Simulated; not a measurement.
# Be2B: further runs on the relaxed cell, part 2 of 3

Aim: for Be2B, compute bands, density of states and charges, see how the gap depends on the functional and relax it again with other functionals.

DFT PBE, scalar-relativistic, plane waves, PAW. Steps at another level of theory say so in their titles or inputs.

## Step 5: Level of theory: LDA

Contents of input.yaml:

```yaml
crystal:
  lattice:
    - [0.0, 2.284511976, 2.284511976]
    - [2.284511976, 0.0, 2.284511976]
    - [2.284511976, 2.284511976, 0.0]
  atoms:
    - { symbol: Be, position: [0.25, 0.25, 0.25] }
    - { symbol: Be, position: [0.75, 0.75, 0.75] }
    - { symbol: B, position: [0.0, 0.0, 0.0] }
basis:
  ecutwfc: 420
kpoints:
  mp_grid: { grid: [16, 16, 16] }
  band_path:
    path:
      - [[0.0, 0.0, 0.0], [0.5, 0.0, 0.5], [0.625, 0.25, 0.625]]
      - [[0.375, 0.375, 0.75], [0.0, 0.0, 0.0], [0.5, 0.5, 0.5], [0.5, 0.25, 0.75], [0.5, 0.0, 0.5]]
    npoints: 14
hamiltonian:
  xc: lda
scf:
  occupations: { method: gaussian, width: 0.1 }
  n_extra_bands: 7
output:
  forces: true
  stress: true
  eigenvalues: true
  populations: true
  dos: { projected: true, de: 0.02, nscf_kmesh: { grid: [24, 24, 24] } }
  bader: true
  write_density: true
  write_potential: true
  elf: true
  volumetric_format: npy
```

Started as:

```bash
> dft run input.yaml --threads 1 --pin off --max-ram 2560MiB --backend cpu --events-out ev --progress --plain --runs-dir out
```

What it wrote, cut to the lines that bear on the results:

```text
Warning: RAYON_NUM_THREADS=1 ignored (pool sized by the plan → 1); use --threads N
scf.n_extra_bands = 7 over 4 filled bands (N_el = 7.0): the run solves 11 bands
[...]
Pseudopotentials: kind: paw
Pseudopotential: Be, paw, valence charge 2, recommended cutoff 420 eV (normal), Be.paw
Pseudopotential: B, paw, valence charge 3, recommended cutoff 420 eV (normal), B.paw
Functional definition: SPW92
[...]
Crystal: 3 atoms, lattice volume = 23.846 Å³
[...]
  k-point 0: bands = ["-4.5266", "9.4613", "9.4613", "9.4613", "11.1199", "11.1199", "11.1199", "17.6199", "19.2964", "19.2964", "19.2964"]
[...]
--- Löwdin populations: 3 sites ---
  site symbol       q [e]
     0     Be      0.5441
     1     Be      0.5441
     2      B      5.3316
  spilling = 0.082893 (of n_electrons = 7.000000)
--- Bader charges: 3 sites ---
  site symbol  charge [e]  shift [e]
     0     Be      1.4973     0.0002
     1     Be      1.4973     0.0002
     2      B     -2.9945     0.0003
  estimated error of the sums over rays = 2.4e-4 e
```

Wall time 28 s (1 thread of Arm Neoverse V1, shared host); peak memory 0.3 GiB.

Per atom:

```
atom  Löwdin electrons  Bader charge (e)  Bader volume (Å³)
 Be1              0.54             +1.50                2.3
 Be2              0.54             +1.50                2.3
  B3              5.33             -2.99               19.2
```

The Löwdin counts miss 0.58 of the 7 electrons, which the atomic orbitals do not span, so they are no charges.

bands.tsv at the labelled points (eV, zero at the Fermi level; the bands nearest the Fermi level):

| point | band 1 | band 2 | band 3 | band 4 | band 5 | band 6 | band 7 |
| --- | --- | --- | --- | --- | --- | --- | --- |
| Γ | -11.20 | 2.79 | 2.79 | 2.79 | 4.45 | 4.45 | 4.45 |
| X | -7.01 | -4.73 | -2.50 | -2.50 | 3.53 | 5.45 | 14.87 |
| U | -6.71 | -4.69 | -4.24 | -1.77 | 4.83 | 8.51 | 11.72 |
| K | -6.71 | -4.69 | -4.24 | -1.77 | 4.83 | 8.51 | 11.72 |
| Γ | -11.20 | 2.79 | 2.79 | 2.79 | 4.45 | 4.45 | 4.45 |
| L | -7.88 | -6.50 | 0.58 | 0.58 | 5.35 | 5.35 | 8.92 |
| W | -6.44 | -4.10 | -3.83 | -3.83 | 7.59 | 9.17 | 9.17 |
| X | -7.01 | -4.73 | -2.50 | -2.50 | 3.53 | 5.45 | 14.87 |

States per cell in windows of 1 eV, from dos.tsv and pdos.tsv (zero at the Fermi level):

```
from  to  total  Be 2s  B 2s  B 2p
  -8  -7   0.67   0.15  0.42  0.07
  -7  -6   0.32   0.03  0.20  0.06
  -6  -5   0.42   0.07  0.04  0.29
  -5  -4   0.74   0.10  0.10  0.50
  -4  -3   0.80   0.10  0.08  0.55
  -3  -2   1.10   0.09  0.07  0.82
  -2  -1   1.04   0.05  0.05  0.80
  -1   0   0.86   0.02  0.03  0.68
   0   1   0.62   0.01  0.02  0.51
   1   2   0.28   0.00  0.01  0.24
   2   3   0.08   0.00  0.00  0.07
   3   4   0.02   0.00  0.00  0.00
   4   5   0.30   0.05  0.02  0.01
   5   6   1.43   0.28  0.03  0.04
```

A further 1 or so states lie below the table's range.

Axes a, b and c in the maps are those of this run's conventional cell (a, b, c = 4.569, 4.569, 4.569 Å).

Density in a lattice plane of the grid's cell (edges 4.57 and 4.57 Å, at 0.250 of the third edge), which holds Be.

Ten even steps from '0' (0.06 e/Å³) to '9' (0.27 e/Å³):
```
999999999999999999999999
999999999999999999999999
999997779999999997779999
999974247999999974247999
999851015899999851015899
999974247999999974247999
999997779999999997779999
999999999999999999999999
999999999999999999999999
999999999999999999999999
999999999999999999999999
999999999999999999999999
999997779999999997779999
999974247999999974247999
999851015899999851015899
999974247999999974247999
999997779999999997779999
999999999999999999999999
999999999999999999999999
999999999999999999999999
```
Columns run along the first of these edges and rows up along the second, over one cell in 24 and 20 even steps from the bottom left corner. Atoms in the plane (fractional): Be at (0.25, 0.25), Be at (0.75, 0.75), Be at (0.25, 0.75), Be at (0.75, 0.25).

ELF in the same plane.

Values, 12 rows by 12 columns:
```
0.62 0.61 0.52 0.42 0.52 0.61 0.62 0.61 0.52 0.42 0.52 0.61
0.59 0.52 0.15 0.02 0.16 0.52 0.59 0.52 0.15 0.02 0.15 0.52
0.57 0.42 0.02 0.00 0.02 0.42 0.57 0.42 0.02 0.00 0.02 0.42
0.59 0.52 0.15 0.02 0.15 0.52 0.59 0.52 0.16 0.02 0.15 0.52
0.62 0.61 0.52 0.42 0.52 0.61 0.62 0.61 0.52 0.42 0.52 0.61
0.61 0.62 0.59 0.57 0.59 0.62 0.61 0.62 0.59 0.57 0.59 0.62
0.62 0.61 0.52 0.42 0.52 0.61 0.62 0.61 0.52 0.42 0.52 0.61
0.59 0.52 0.15 0.02 0.15 0.52 0.59 0.52 0.15 0.02 0.16 0.52
0.57 0.42 0.02 0.00 0.02 0.42 0.57 0.42 0.02 0.00 0.02 0.42
0.59 0.52 0.16 0.02 0.15 0.52 0.59 0.52 0.15 0.02 0.15 0.52
0.62 0.61 0.52 0.42 0.52 0.61 0.62 0.61 0.52 0.42 0.52 0.61
0.61 0.62 0.59 0.57 0.59 0.62 0.61 0.62 0.59 0.57 0.59 0.62
```
Columns run along the first of these edges and rows up along the second, over one cell in 12 and 12 even steps from the bottom left corner. Atoms in the plane (fractional): Be at (0.25, 0.25), Be at (0.75, 0.75), Be at (0.25, 0.75), Be at (0.75, 0.25).

Both are smooth fields of the valence electrons: close to the nuclei they are not physical.

The highest ELF values outside the cores: 0.80 on the Be–B line, 1.0 Å from Be.

## Step 6: Changed: mp_grid.shift [0.5, 0.5, 0.5]

Contents of input.yaml:

```yaml
crystal:
  lattice:
    - [0.0, 2.284511976, 2.284511976]
    - [2.284511976, 0.0, 2.284511976]
    - [2.284511976, 2.284511976, 0.0]
  atoms:
    - { symbol: Be, position: [0.25, 0.25, 0.25] }
    - { symbol: Be, position: [0.75, 0.75, 0.75] }
    - { symbol: B, position: [0.0, 0.0, 0.0] }
basis:
  ecutwfc: 420
kpoints:
  mp_grid: { grid: [16, 16, 16], shift: [0.5, 0.5, 0.5] }
hamiltonian:
  xc: lda
scf:
  occupations: { method: gaussian, width: 0.1 }
output:
  forces: true
  eigenvalues: true
  stress: true
```

Started as:

```bash
> dft run input.yaml --threads 1 --pin off --max-ram 2560MiB --backend cpu --events-out ev --progress --plain --runs-dir out
```

What it wrote, cut to the lines that bear on the results:

```text
Warning: crystal.symmetry: narrowed to the stabiliser of the k-point mesh — unitary ops 48 → 12; excluded 36 operations that carry a point of the 16×16×16 mesh (shift [0.5, 0.5, 0.5]) off the mesh (the run samples exactly the mesh kpoints.mp_grid names, as under crystal.symmetry.detect: [...]
Warning: RAYON_NUM_THREADS=1 ignored (pool sized by the plan → 1); use --threads N
[...]
[... 3 set-up lines as earlier in the session ...]
[...]
E sigma→0 (E₀):  -326.088878 eV
Entropy (-TS):   -0.003389 eV (-1.130 meV/atom)
Fermi energy:    6.667798 eV
[...]
--- Forces (eV/Å), atoms counted from 1 ---
  atom   1  Be     0.00791257     0.00791257     0.00791257
  atom   2  Be    -0.00791257    -0.00791257    -0.00791257
  atom   3  B     -0.00000000    -0.00000000    -0.00000000
[...]
--- Stress (GPa, compression-positive) ---
       -6.032219      -0.025061      -0.025061
       -0.025061      -6.032219      -0.025061
       -0.025061      -0.025061      -6.032219
  P = ⅓ Tr σ = -6.0322 GPa (-60.322 kbar)
--- Band table (eV; the first three rows and the last of 408) ---
  k-point 0: bands = ["-4.5113", "9.1894", "9.3906", "9.3906", "11.2041", "11.2041", "11.3597", "17.5973"]
[...]
```

Run time: 4.7 s. Hardware: 1 thread of Arm Neoverse V1, shared host; peak memory 0.35 GiB.

```
    run     ending  energy change  pressure (GPa)  gap (eV)  force (eV/Å)  cycles   time
 step 5  converged              0            -6.0      0.00          0.00       6   28 s
variant  converged  -0.3 meV/atom            -6.0      0.00          0.01       6  4.7 s
```

Changing the k-point mesh leaves the energy as it was (-0.3 meV/atom).

## Step 7: Comparison of the levels of theory

```
 level  gap (eV)  pressure (GPa)  CPU time  against the first
   PBE      0.00             0.0      28 s                × 1
r2SCAN      0.00             0.1      32 s              × 1.2
   LDA      0.00            -6.0      28 s                × 1
```

All at the geometry relaxed with the first.

## Step 8: The cell under LDA

Contents of input.yaml:

```yaml
crystal:
  lattice:
    - [0.0, 2.284511976, 2.284511976]
    - [2.284511976, 0.0, 2.284511976]
    - [2.284511976, 2.284511976, 0.0]
  atoms:
    - { symbol: Be, position: [0.25, 0.25, 0.25] }
    - { symbol: Be, position: [0.75, 0.75, 0.75] }
    - { symbol: B, position: [0.0, 0.0, 0.0] }
basis:
  ecutwfc: 420
kpoints:
  mp_grid: { grid: [16, 16, 16] }
hamiltonian:
  xc: lda
scf:
  occupations: { method: gaussian, width: 0.1 }
output:
  forces: true
  stress: true
  eigenvalues: true
relax:
  adjacent_minimum: "off"
  f_tol: 0.005
  max_steps: 50
  cell: { stress_tol: 0.05 }
```

Started as:

```bash
> dft run input.yaml --threads 1 --pin off --max-ram 2560MiB --backend cpu --events-out ev --progress --plain --runs-dir out
```

What it wrote:

```text
Warning: RAYON_NUM_THREADS=1 ignored (pool sized by the plan → 1); use --threads N
[... 5 set-up lines as earlier in the session ...]
  exchange = slater_x
  correlation = pw_c
Crystal: 3 atoms, lattice volume = 23.846 Å³
Basis set: ecut = 420 eV, 459 PW (Γ)
Bands: 8, of which v1, the nominal top of the filled ones, is band 4 counted from 1 (3 counted from 0)
[... 2 set-up lines as earlier in the session ...]
k-points: 145 of 4096
[... 3 set-up lines as earlier in the session ...]
PAW frozen core: Be, regenerated for the run's functional, and the local potential with it (the file was generated under x = pbe(κ = 0.804, μ = 0.2195149727645171), c = pbe(β = 0.06672455060314922))
PAW frozen core: B, regenerated for the run's functional, and the local potential with it (the file was generated under x = pbe(κ = 0.804, μ = 0.2195149727645171), c = pbe(β = 0.06672455060314922))
[... 4 set-up lines as earlier in the session ...]
Functional: x = slater, c = lda
SCF iter   1: F=—  HF=-326.090510 eV  |F-HF|=—  |Δ(HF+E_count)|=         —  Δρ=3.13e-3  dr2=2.22e-3  ethr=1.77e-3  ⟨swp⟩=5.0  Hψ=8934  notcnv=0
preconditioner: auto → none  [metal: Δε(μ)=0.040 eV  Ē_g=11.869 eV  σ=0.100 eV  W_gap=0.22  n_scr=0 (ndim 8)  ℏωp=20.1 eV  f_vac=0.000  D(μ)=0.82/eV (n_scr^D=8)]
SCF iter   2: F=—  HF=-326.089757 eV  |F-HF|=—  |Δ(HF+E_count)|=   7.53e-4  Δρ=1.28e-3  dr2=1.99e-4  ethr=3.16e-5  ⟨swp⟩=1.0  Hψ=2322  notcnv=0
SCF iter   3: F=—  HF=-326.089674 eV  |F-HF|=—  |Δ(HF+E_count)|=   8.33e-5  Δρ=3.76e-4  dr2=1.85e-5  ethr=2.84e-6  ⟨swp⟩=1.0  Hψ=1111  notcnv=0
SCF iter   4: F=—  HF=-326.089666 eV  |F-HF|=—  |Δ(HF+E_count)|=   8.40e-6  Δρ=6.56e-6  dr2=4.93e-9  ethr=2.65e-7  ⟨swp⟩=1.0  Hψ=1111  notcnv=0
iter 5 did not close the SCF: its close was put off for the readings that it lacked (scf_convergence_deferred on its scf_iter line)
SCF iter   5: F=-326.089666 eV  HF=-326.089666 eV  |F-HF|=1.37e-10  |Δ(HF+E_count)|=   3.35e-9  Δρ=1.36e-6  dr2=2.00e-10  ethr=7.05e-11  ⟨swp⟩=2.2  Hψ=1641  notcnv=0
SCF iter   6: F=-326.089666 eV  HF=-326.089666 eV  |F-HF|=2.84e-12  |Δ(HF+E_count)|=  8.17e-11  Δρ=1.17e-7  dr2=3.79e-12  ethr=2.86e-12  ⟨swp⟩=1.7  Hψ=3789  notcnv=0
SCF 1 converged in 6 iterations: F = -326.089666 eV  dr2 = 3.79e-12
relax step   1: F+E_penalty+E_count = -326.08966574 eV  Δ(F+E_penalty+E_count) = +0.000e0 eV  max|allowed force component| = 2.467e-17 eV/Å  Δτ_max = 0.0000 Å  P = -6.018 GPa  Ω = 23.846 Å³  (6 SCF iters, dr2 threshold 1.00e-7 eV, accepted)
Crystal: 3 atoms, lattice volume = 23.335 Å³
Initial density: handed on by an earlier stage of this run
Initial wavefunctions: those handed on with the density
iter 1 solved again at ethr=1.61e-5 eV; its pass at ethr=3.10e-3 eV (dr2=1.13e-3 eV) is discarded
SCF iter   1: F=—  HF=-326.104830 eV  |F-HF|=—  |Δ(HF+E_count)|=         —  Δρ=1.86e-3  dr2=1.13e-3  ethr=1.61e-5  ⟨swp⟩=1.0  Hψ=9194  notcnv=0
preconditioner: auto → none  [metal: Δε(μ)=0.032 eV  Ē_g=12.055 eV  σ=0.100 eV  W_gap=0.18  n_scr=0 (ndim 8)  ℏωp=20.3 eV  f_vac=0.000  D(μ)=0.83/eV (n_scr^D=8)]
SCF iter   2: F=—  HF=-326.104434 eV  |F-HF|=—  |Δ(HF+E_count)|=   3.96e-4  Δρ=5.37e-4  dr2=6.92e-5  ethr=1.61e-5  ⟨swp⟩=2.2  Hψ=1623  notcnv=0
SCF iter   3: F=—  HF=-326.104413 eV  |F-HF|=—  |Δ(HF+E_count)|=   2.09e-5  Δρ=1.75e-4  dr2=6.92e-6  ethr=9.88e-7  ⟨swp⟩=1.0  Hψ=1160  notcnv=0
SCF iter   4: F=-326.104411 eV  HF=-326.104411 eV  |F-HF|=7.74e-10  |Δ(HF+E_count)|=   2.36e-6  Δρ=9.61e-6  dr2=9.12e-9  ethr=4.29e-9  ⟨swp⟩=3.0  Hψ=3968  notcnv=0
SCF 2 converged in 4 iterations: F = -326.104411 eV  dr2 = 9.12e-9
relax step   2: F+E_penalty+E_count = -326.10441109 eV  Δ(F+E_penalty+E_count) = -1.475e-2 eV  max|allowed force component| = 8.635e-17 eV/Å  Δτ_max = 0.0000 Å  P = -2.968 GPa  Ω = 23.335 Å³  energy of the carried Pulay correction = +3.544e-4 eV  (4 SCF iters, dr2 threshold 3.00e-7 eV, accepted)
Crystal: 3 atoms, lattice volume = 22.859 Å³
iter 1 solved again at ethr=1.50e-5 eV; its pass at ethr=3.10e-3 eV (dr2=1.05e-3 eV) is discarded
SCF iter   1: F=—  HF=-326.109390 eV  |F-HF|=—  |Δ(HF+E_count)|=         —  Δρ=1.82e-3  dr2=1.05e-3  ethr=1.50e-5  ⟨swp⟩=1.0  Hψ=9164  notcnv=0
preconditioner: auto → none  [metal: Δε(μ)=0.023 eV  Ē_g=12.224 eV  σ=0.100 eV  W_gap=0.13  n_scr=0 (ndim 8)  ℏωp=20.5 eV  f_vac=0.000  D(μ)=0.82/eV (n_scr^D=8)]
SCF iter   2: F=—  HF=-326.109020 eV  |F-HF|=—  |Δ(HF+E_count)|=   3.70e-4  Δρ=5.25e-4  dr2=6.36e-5  ethr=1.49e-5  ⟨swp⟩=2.2  Hψ=1627  notcnv=0
SCF iter   3: F=—  HF=-326.109000 eV  |F-HF|=—  |Δ(HF+E_count)|=   2.02e-5  Δρ=1.70e-4  dr2=6.19e-6  ethr=9.08e-7  ⟨swp⟩=1.0  Hψ=1160  notcnv=0
SCF iter   4: F=-326.108998 eV  HF=-326.108998 eV  |F-HF|=6.96e-10  |Δ(HF+E_count)|=   2.13e-6  Δρ=9.39e-6  dr2=8.45e-9  ethr=4.29e-9  ⟨swp⟩=3.0  Hψ=3967  notcnv=0
SCF 3 converged in 4 iterations: F = -326.108998 eV  dr2 = 8.45e-9
relax step   3: F+E_penalty+E_count = -326.10899807 eV  Δ(F+E_penalty+E_count) = -4.587e-3 eV  max|allowed force component| = 6.014e-17 eV/Å  Δτ_max = 0.0000 Å  P = +0.154 GPa  Ω = 22.859 Å³  energy of the carried Pulay correction = +6.919e-4 eV  (4 SCF iters, dr2 threshold 3.00e-7 eV, accepted)
Crystal: 3 atoms, lattice volume = 22.882 Å³
iter 1 solved again at ethr=3.64e-8 eV; its pass at ethr=3.10e-3 eV (dr2=2.55e-6 eV) is discarded
SCF iter   1: F=—  HF=-326.108993 eV  |F-HF|=—  |Δ(HF+E_count)|=         —  Δρ=8.90e-5  dr2=2.54e-6  ethr=3.64e-8  ⟨swp⟩=1.0  Hψ=8856  notcnv=0
preconditioner: auto → none  [metal: Δε(μ)=0.023 eV  Ē_g=12.212 eV  σ=0.100 eV  W_gap=0.13  n_scr=0 (ndim 8)  ℏωp=20.5 eV  f_vac=0.000  D(μ)=0.82/eV (n_scr^D=8)]
SCF iter   2: F=—  HF=-326.108992 eV  |F-HF|=—  |Δ(HF+E_count)|=   9.01e-7  Δρ=2.46e-5  dr2=1.49e-7  ethr=3.63e-8  ⟨swp⟩=2.2  Hψ=1627  notcnv=0
SCF iter   3: F=-326.108992 eV  HF=-326.108992 eV  |F-HF|=6.11e-9  |Δ(HF+E_count)|=   5.05e-8  Δρ=7.91e-6  dr2=1.47e-8  ethr=8.50e-10  ⟨swp⟩=3.4  Hψ=2822  notcnv=0
SCF 4 converged in 3 iterations: F = -326.108992 eV  dr2 = 1.47e-8
relax step   4: F+E_penalty+E_count = -326.10899240 eV  Δ(F+E_penalty+E_count) = +5.673e-6 eV  max|allowed force component| = 8.404e-17 eV/Å  Δτ_max = 0.0000 Å  P = -0.003 GPa  Ω = 22.882 Å³  energy of the carried Pulay correction = +6.754e-4 eV  (3 SCF iters, dr2 threshold 5.95e-8 eV, accepted)
Initial wavefunctions: pseudopotential atomic-orbital guess (no wavefunctions were taken with the density)
iter 1 solved again at ethr=3.97e-9 eV; its pass at ethr=3.10e-3 eV (dr2=2.78e-7 eV) is discarded
SCF iter   1: F=—  HF=-326.108428 eV  |F-HF|=—  |Δ(HF+E_count)|=         —  Δρ=5.77e-5  dr2=9.12e-8  ethr=3.97e-9  ⟨swp⟩=3.1  Hψ=12464  notcnv=0
SCF iter   2: F=—  HF=-326.108429 eV  |F-HF|=—  |Δ(HF+E_count)|=   1.74e-7  Δρ=2.92e-5  dr2=2.13e-8  ethr=1.30e-9  ⟨swp⟩=1.1  Hψ=1177  notcnv=0
SCF iter   3: F=—  HF=-326.108429 eV  |F-HF|=—  |Δ(HF+E_count)|=   6.21e-8  Δρ=3.02e-6  dr2=1.01e-9  ethr=3.05e-10  ⟨swp⟩=2.0  Hψ=1642  notcnv=0
SCF iter   4: F=-326.108429 eV  HF=-326.108429 eV  |F-HF|=1.36e-12  |Δ(HF+E_count)|=  1.48e-10  Δρ=2.22e-7  dr2=3.29e-12  ethr=1.00e-12  ⟨swp⟩=4.0  Hψ=4737  notcnv=0
SCF 5 converged in 4 iterations: F = -326.108429 eV  dr2 = 3.29e-12
relax step   5: F+E_penalty+E_count = -326.10842863 eV  Δ(F+E_penalty+E_count) = +5.638e-4 eV  max|allowed force component| = 8.018e-17 eV/Å  Δτ_max = 0.0000 Å  P = -0.038 GPa  Ω = 22.882 Å³  stress off target by 3.75e-2 GPa  SCF on the basis re-selected at this cell (its energy is not comparable with the rows above)  (4 SCF iters)
basis re-selected at this cell: Δ(F+E_penalty+E_count) = +5.638e-4 eV, ΔP = -0.034 GPa vs the last step (what re-selecting the basis moved, of the pressure what is left beyond the Pulay correction that the steps carried, after the strain that the cell walked since its last selection, with what the two solves' SCF thresholds leave and, on support functions, any second-order correction that the steps lacked; it is no measure of the basis error at this ecutwfc). This SCF's stress stands 3.75e-2 GPa from its target on what of the cell is left free (relax.cell.stress_tol is 5.00e-2 GPa) and its largest allowed force component is 8.02e-17 eV/Å (relax.f_tol is 5.00e-3 eV/Å): within both
SCF converged after 4 iterations
Free energy (F): -326.108429 eV
Harris-Foulkes:  -326.108429 eV  (|F-HF|=1.36e-12)
Internal energy: -326.104311 eV  (E = F + TS)
E sigma→0 (E₀):  -326.106370 eV
Entropy (-TS):   -0.004118 eV (-1.373 meV/atom)
Fermi energy:    7.045097 eV
--- Per-component energies (eV) ---
  E_band       = 18.411331
  E_kinetic    = 92.197773
  E_local      = -24.214867  (includes V_loc(G=0)·N_el)
  E_nonlocal   = 22.375479
  E_hartree    = 7.456147
  E_xc         = -71.755802
  E_vxc        = -80.381132  (∫ρ·V_xc dr)
  E_paw        = -183.072304  (= ΣΔE_a)
  E_vpaw       = -6.478210  (= ΣTr[D̂ρ^β])
  E_aug_tail   = -0.000004  (compensation charges beyond the density's cutoff)
  E_ewald      = -169.197141
  E_core_change = 0.106409  (= ΣΔE_core)
  E_smearing   = -0.004118  (= −TS)
  E_closure    = 0.000000  (closes the sum)
  Σ components = -326.108429   (vs F -326.108429, Δ=0.00e0)
--- Forces (eV/Å), atoms counted from 1 ---
  atom   1  Be     0.00000000     0.00000000     0.00000000
  atom   2  Be    -0.00000000    -0.00000000    -0.00000000
  atom   3  B     -0.00000000     0.00000000    -0.00000000
  max |Σ_I F_I| component: 1.27e-17 eV/Å
--- Stress (GPa, compression-positive) ---
       -0.037548       0.000000       0.000000
        0.000000      -0.037548       0.000000
        0.000000       0.000000      -0.037548
  P = ⅓ Tr σ = -0.0375 GPa (-0.375 kbar)
--- Band table (eV; the first three rows and the last of 145) ---
  k-point 0: bands = ["-4.3707", "9.9231", "9.9231", "9.9231", "11.6024", "11.6024", "11.6024", "18.5081"]
  k-point 1: bands = ["-4.3084", "9.0427", "9.6614", "9.6614", "11.9140", "11.9140", "12.3673", "18.3853"]
  k-point 2: bands = ["-4.1221", "7.6101", "9.1738", "9.1738", "12.5055", "12.5055", "13.4583", "18.2021"]
  k-point 144: bands = ["0.5164", "2.7844", "3.1462", "3.1462", "14.8060", "16.5481", "16.5481", "17.4343"]
--- Relaxed structure (4 steps of the walk, 4 accepted, 1 SCFs on fresh bases) ---
  F+E_penalty+E_count = -326.10842863 eV   max|allowed force component| = 8.018e-17 eV/Å   (the final SCF, on the basis selected at the relaxed cell)
  cell:  # Å, volume = 22.8823 Å³
    - [5.09537203289559e-35, 2.253322639331633, 2.253322639331633]
    - [2.253322639331633, 2.2451483019946192e-34, 2.253322639331633]
    - [2.253322639331633, 2.253322639331633, 5.302371521731973e-34]
  atoms:
    - { symbol: Be, position: [0.25, 0.25, 0.25] }
    - { symbol: Be, position: [0.75, 0.75, 0.75] }
    - { symbol: B, position: [1.020134279148809e-34, -1.2118668337664476e-34, -7.318036435787726e-35] }
```

Run time: 10 s. Hardware: 1 thread of Arm Neoverse V1, shared host; peak memory 0.31 GiB.

The steps of the relaxation:

```
step  energy from step 1 (eV/cell)  largest force component (eV/Å)  pressure (GPa)  volume (Å³)
   1                        0.0000                          0.0000           -6.02        23.85
   2                       -0.0147                          0.0000           -2.97        23.34
   3                       -0.0193                          0.0000            0.15        22.86
   4                       -0.0193                          0.0000            0.00        22.88
   5                       -0.0188                          0.0000           -0.04        22.88
```

Step 1 is the start. Step 5 repeats the geometry before it on a plane-wave basis chosen anew for that cell, so its energy need not be comparable with the rows above.

Lengths and angles in the start's conventional setting:

|  | before | after | change |
| --- | --- | --- | --- |
| a (Å) | 4.569 | 4.507 | -1.4 % |
| b (Å) | 4.569 | 4.507 | -1.4 % |
| c (Å) | 4.569 | 4.507 | -1.4 % |
| volume (Å³/atom) | 7.95 | 7.63 | -4.0 % |
| shortest distance (Å) | 1.978 | 1.951 | -1.4 % |
| space group (0.01 Å) | Fm-3m | Fm-3m | same |

The run keeps the 48 symmetry operations of the start, so it could not have lowered the symmetry.

(Part 2 of 3 ends here.)
